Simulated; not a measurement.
**Ga$_{2}$S$_{3}$: do energies and stresses tell the same story?**

Computed with DFT LDA, scalar-relativistic, plane waves, PAW.

Cutoff 420 eV; k points 6×6×6 on the computed 10-atom cell (Γ-centred); Gaussian smearing, width 0.02 eV; no spin polarisation.

Relaxed cell: Cc, a = 10.929 Å, b = 6.293 Å, c = 6.935 Å, α = 90.00°, β = 121.04°, γ = 90.00°, 10 atoms in the primitive cell.

Energies at zero smearing and pressures from the stress tensor, at volumes with shape and atoms relaxed:
| V (Å³/atom) | E − E(first) (meV/atom) | P (GPa) |
| --- | --- | --- |
| 19.208 | 0.00 | 3.01 |
| 19.821 | -8.22 | 1.34 |
| 20.434 | -10.68 | -0.01 |
| 21.047 | -8.56 | -1.07 |
| 21.660 | -2.82 | -1.90 |

Problem. Check P = −dE/dV between neighbouring volumes, and get the bulk modulus from the pressures alone.

Solution. With 1 eV/Å³ = 160.2 GPa:
```tsv
middle V (Å³/atom)	−ΔE/ΔV (GPa)	mean P (GPa)
19.515	2.149	2.174
20.128	0.643	0.667
20.741	-0.556	-0.537
21.354	-1.500	-1.486
```

The two differ by 0.02 GPa at most. The mean of two end pressures misses the average over a step by about ΔV² P″/12, up to 0.03 GPa here; with that taken off 0.00 GPa remains. Around V = 20.434 Å³/atom, the two neighbours give B = −V ΔP/ΔV = 20.434 × 2.41 / 1.226 = 40.1 GPa, against B0 = 39.8 GPa from the Birch–Murnaghan fit of the energies.

Wall times with 10 atoms in the input, where recorded: LDA fixed-volume relaxation (4 runs), 62 to 94 s each on 2 threads of AMD EPYC 9R45 (Zen 5); LDA single point, 2 min on 2 threads of AMD EPYC 9R45 (Zen 5); LDA cell relaxation, 3.3 min on 2 threads of Arm Neoverse V2. The times give a sense of scale, and aren't a controlled comparison. The hosts were shared, so the times are rough. The program was a development build.
